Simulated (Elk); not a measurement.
# Compton profiles of BiSb (R3m)

```
CELL_PARAMETERS angstrom
2.22630 1.28535 3.97515
-2.22630 1.28535 3.97515
0.00000 -2.57070 3.97515
ATOMIC_POSITIONS crystal
Sb 0.23197 0.23197 0.23197
Bi 0.76803 0.76803 0.76803
```

Conventional cell: a = 4.453 Å, b = 4.453 Å, c = 11.925 Å, α = 90.00°, β = 90.00°, γ = 120.00°. Sb (atom 1) is surrounded by 3 Bi at 3.01 Å. Around Bi (atom 2) lie 3 Sb at 3.01 Å.

Computed, not measured; unless marked otherwise by LDA, all-electron APW+lo in Elk 11.2.3 with local patches, scalar-relativistic. k mesh 8×8×8, Fermi-Dirac smearing of 0.054 eV, RKmax 7.5. Cell and positions are as listed in the database, not relaxed. This phase needn't be the one found at ambient conditions.

The momentum density of the 30 electrons in bands (cores left out) is summed up to 8 bohr⁻¹ and integrated over planes: J(p) = ∬ ρ(p) d²p⊥, in electrons a cell per bohr⁻¹, impulse approximation, no correlation correction.

(1) What are the directional profiles (Cartesian directions)?

(2) How many electrons have |p| along the first direction under 4 bohr⁻¹, and how large is the anisotropy?

Answers

(1) 

| p (bohr⁻¹) | J[x] | J[y] | J[z] |
| --- | --- | --- | --- |
| 0.00 | 11.342 | 11.219 | 11.223 |
| 0.25 | 10.634 | 10.672 | 10.732 |
| 0.50 | 8.817 | 8.928 | 8.873 |
| 0.75 | 6.198 | 6.103 | 6.004 |
| 1.00 | 4.281 | 4.299 | 4.349 |
| 1.25 | 3.832 | 3.831 | 3.844 |
| 1.50 | 3.461 | 3.456 | 3.457 |
| 1.75 | 3.008 | 3.018 | 3.024 |
| 2.00 | 2.550 | 2.542 | 2.541 |
| 2.25 | 2.067 | 2.063 | 2.064 |
| 2.50 | 1.611 | 1.625 | 1.623 |
| 2.75 | 1.254 | 1.245 | 1.245 |
| 3.00 | 0.943 | 0.940 | 0.939 |
| 3.25 | 0.691 | 0.697 | 0.696 |
| 3.50 | 0.507 | 0.504 | 0.504 |
| 3.75 | 0.360 | 0.360 | 0.359 |
| 4.00 | 0.253 | 0.254 | 0.253 |

(2) Twice the area under J[x] is 28.01 (the cutoff trims the planes, and the coarse grid in p adds an error of a per cent or so) of 30; the rest lies at higher momentum, in the tails that orthogonality to the cores and any tightly bound shells give, or beyond the cutoff. Against J[x], the largest difference is J[z] − J[x] near p = 0.75, -0.194, or -1.7 % of J(0).

Keep in mind: no spin-orbit coupling on heavy atoms; this read-out of Elk was held against a second program or published values on a few crystals only; momentum cutoff trims the tails of tight shells.

Time and hardware: the Elk run behind this (2 atoms in its input, one SCF iteration) took 7.6 min of wall time on one thread of Arm Neoverse N1. Launch command: `OMP_NUM_THREADS=1 elk`. The host was shared with other jobs, which can slow a run.
